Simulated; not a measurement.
**Random displacements in BP**

Theory: DFT PBE, scalar-relativistic, plane waves, PAW. Cutoff 420 eV, Γ-centred 6×6×6 k-points, Gaussian smearing of 0.05 eV. No spin polarisation. Energies are free energies at this smearing, counted from the undisturbed cell; pressure is positive in compression.

The starting cell (relaxed at this level):

```
B P
1.0
     4.54830    0.00000    0.00000
     0.00000   -4.54830    0.00000
     0.00000    0.00000   -4.54830
B P
4 4
Direct
  0.00000 0.00000 0.00000
  0.50000 0.50000 0.00000
  0.50000 0.00000 0.50000
  0.00000 0.50000 0.50000
  0.75000 0.75000 0.75000
  0.25000 0.25000 0.75000
  0.25000 0.75000 0.25000
  0.75000 0.25000 0.25000
```

The atoms are displaced (Å, in the unstrained cell):

```tsv
atom	ux	uy	uz
B1	-0.169	0.250	0.016
B2	0.081	-0.207	0.056
B3	0.029	0.214	-0.206
B4	0.026	-0.252	0.040
P5	0.087	0.258	0.322
P6	0.048	0.005	-0.063
P7	0.091	-0.167	-0.075
P8	-0.192	-0.100	-0.091
```

Strain (Voigt, engineering shear): (-0.0762, 0.0521, 0.0142, 0.0527, -0.0200, -0.0479).

What are the energy change, the stress and the forces?

ΔE = 1021.6 meV/atom; stress (xx, yy, zz, yz, xz, xy; compression positive) (37.94, 0.82, 17.29, 2.13, 17.00, 22.30) GPa.
| atom | Fx (eV/Å) | Fy | Fz |
| --- | --- | --- | --- |
| B1 | 0.70 | -3.47 | 0.05 |
| B2 | -1.28 | 2.73 | -1.27 |
| B3 | -2.43 | -6.24 | 2.44 |
| B4 | 11.84 | 12.12 | 10.25 |
| P5 | -8.82 | -8.14 | -15.03 |
| P6 | -1.39 | 0.48 | -0.50 |
| P7 | -0.94 | 1.15 | 2.79 |
| P8 | 2.31 | 1.36 | 1.27 |

Cost: 1 run of about 0.39 core-minutes, on Arm Neoverse V2 (shared hosts).